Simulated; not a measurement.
**ScH2: what symmetry allows forces and stress to be**

```
Sc H
1.0
     0.00000    2.39158    2.39158
     2.39158    0.00000    2.39158
     2.39158    2.39158    0.00000
Sc H
1 2
Cartesian
  0.0000 0.3750 0.0000
  1.1958 1.1958 1.1958
  3.5874 3.5874 3.5874
```

These are results of DFT PBE, scalar-relativistic, plane waves, PAW, not measurements.

Plane waves to 420 eV, a k mesh through Γ of 14×14×14 on the computed 3-atom cell and Gaussian smearing (0.10 eV); no spin polarisation.

This distorted cell has space group I4mm, with 8 operations.

Without a calculation: in which directions can each atom feel a force?

A force must be left unchanged by every operation that keeps its atom in place, so it lies in the space that those operations leave fixed. Atoms that the group maps onto each other feel forces of one size.
```
atom site symmetry operations at the site equivalent to atom allowed force (Cartesian)
 Sc1            4mm                       8                   1   along (0.00, 1.00, 0.00)
  H2           2mm.                       4                   2   along (0.00, 1.00, 0.00)
  H3           2mm.                       4                   2   along (0.00, 1.00, 0.00)
```

That leaves 2 independent force components of 9, tied by 1 condition that the forces sum to zero, so 1 remains. A relaxation in this cell that keeps the symmetry moves the atoms in these directions alone.

And the stress tensor?

It must be invariant under the point group, which leaves 2 independent components: yz, xz, xy vanish; xx = zz.

Do the computed values obey this?

Yes. Forces (eV/Å):
```
Sc1  0.000 -2.437  0.000
H2   0.000  1.218  0.000
H3   0.000  1.218  0.000
```

Stress (GPa, compression positive, xx yy zz yz xz xy): 7.20 0.84 7.20 0.00 0.00 0.00. The program imposes the same operations on density, forces and stress, so this confirms the analysis and is no independent test of the calculation.

Timing: the PBE single point behind this (3 atoms in its input) needed 8.1 s of wall time on one thread (processor not recorded). The program was a development build.
